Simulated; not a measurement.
# WSeS: the cell at several levels of theory

Aim: relax WSeS in the database structure with PBE-D3(BJ), r2SCAN+rVV10 and PBE-D4 and see how far the functionals disagree on the cell.

Program: an electronic-structure code. PAW datasets, plane waves, zero pressure. The values are computed, spin-unpolarised, and not measurements.

**1. The cell**

Space group P-3m1 (No. 164), trigonal; conventional cell a = 3.248 Å, c = 13.459 Å, 20.49 Å³ an atom. Around W lie 3 S at 2.42 Å and 3 Se at 2.53 Å; around Se lie 3 W at 2.53 Å; around S lie 3 W at 2.42 Å.

Coordinates:

```xyz
6
Lattice="3.2481 0.0000 0.0000 -1.6241 2.8129 0.0000 0.0000 0.0000 13.4588" Properties=species:S:1:pos:R:3 pbc="T T T"
W     0.0000    1.8753    3.4568
W     1.6241    0.9376   10.0019
Se    0.0000    1.8753   11.6994
Se    1.6241    0.9376    1.7594
S     1.6241    0.9376    4.9829
S     0.0000    1.8753    8.4758
```

**2. PBE-D3(BJ): cell and atoms**

input.yaml reads:

```yaml
crystal:
  lattice:
    - [3.2481130316, 0.0, 0.0]
    - [-1.6240565158, 2.8129483997, 0.0]
    - [0.0, 0.0, 13.4587627587]
  atoms:
    - { symbol: W, position: [0.33333333, 0.66666667, 0.25684664] }
    - { symbol: W, position: [0.66666667, 0.33333333, 0.74315336] }
    - { symbol: Se, position: [0.33333333, 0.66666667, 0.86927589] }
    - { symbol: Se, position: [0.66666667, 0.33333333, 0.13072411] }
    - { symbol: S, position: [0.66666667, 0.33333333, 0.37023793] }
    - { symbol: S, position: [0.33333333, 0.66666667, 0.62976207] }
kpoints:
  mp_grid: { grid: [12, 12, 2] }
hamiltonian:
  xc: pbe
  dispersion: d3bj
scf:
  occupations: { method: fermi_dirac, width: 0.02 }
relax:
  f_tol: 0.005
  cell: {}
```

On the command line:

```
$ dft run input.yaml --threads 4 --pin off --max-ram 5529MiB --backend cpu --events-out ev --progress --plain --runs-dir out
```

Further steps of the session: Relaxing with r2SCAN+rVV10; Relaxation with PBE-D4.

**Question.** What will these runs give? Wanted: for each run, a; c; volume; space group; SCF geometries.

**Answer**, as computed:

```
       level  a (Å)   c (Å)  volume (Å³/atom)  space group  SCF geometries
  PBE-D3(BJ)  3.215  12.477            18.621        P-3m1               9
r2SCAN+rVV10  3.233  12.828            19.358        P-3m1               7
      PBE-D4  3.216  12.523            18.698        P-3m1               6
```

The first relaxation changed the volume by -9.1 % from the start. The volume runs from PBE-D3(BJ) (least) to r2SCAN+rVV10 (most), a spread of 4.0 %, or 1.3 % in length if all axes shared it alike.

Wall-clock times with 6 atoms in the input: PBE-D4 relaxation, 15 s; PBE-D3(BJ) relaxation, 27 s; r2SCAN+rVV10 relaxation, 55 s. They ran on 4 threads of Arm Neoverse V2. Each time covers all that its run computed. The hosts were shared, and the program was a development build.
